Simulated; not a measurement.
Sensitivity of the gradients in Na₂SO₄ to the input

Cell: a structure deposited in the COD, atoms as given.

Space group Cmcm (No. 63); a = 5.5900, b = 8.9300, c = 6.9800 Å.

| site | Wyckoff | site symmetry | x | y | z |
| --- | --- | --- | --- | --- | --- |
| Na1 | 4c | m2m | 0.5000 | 0.6850 | 0.2500 |
| Na3 | 4b | 2/m.. | 0.5000 | 0.0000 | 0.0000 |
| S | 4c | m2m | 0.5000 | 0.3470 | 0.2500 |
| O7 | 8g | ..m | 0.7800 | 0.9470 | 0.2500 |
| O11 | 8f | m.. | 0.5000 | 0.2500 | 0.0720 |

One atom of each set is listed; the run and its k-mesh use a cell of 14 atoms with edges of 5.27, 5.27, 6.98 Å.

Reference run. Computed with an electronic-structure code: DFT, PBE, plane waves and PAW, scalar-relativistic, 420 eV cutoff, Γ-centred 5×5×4 k-points, Fermi–Dirac smearing 0.02 eV.

Problem. The input is changed as follows: `kpoints.mp_grid.shift`: not typed → [0.5, 0.5, 0.5]. What happens to V_zz (10²¹ V/m²) and η?

Solution. 

| site | V_zz reference | η reference | V_zz changed | η changed |
| --- | --- | --- | --- | --- |
| Na1 | -1.25 | 0.69 | -1.25 | 0.69 |
| Na3 | -0.58 | 0.07 | -0.58 | 0.07 |
| S | -0.24 | 0.73 | -0.24 | 0.73 |
| O7 | 14.17 | 0.08 | 14.17 | 0.08 |
| O11 | 14.54 | 0.05 | 14.54 | 0.05 |

All printed values agree. SCF iterations: 7 and 7.

On the reference run: The largest force is 1.5 eV/Å, so the atoms aren't at the calculated equilibrium and relaxing them would move these values.

Timing: of two timed runs behind this (inputs of 14 atoms), the shorter needed 19 s of wall time and the longer 30 s, on one thread of Arm Neoverse V1. Launch command: `dft run input.yaml --threads 1 --pin off --max-ram 2560MiB --backend cpu --events-out ev --progress --plain --runs-dir out`. The hosts were shared, and the program was a development build.
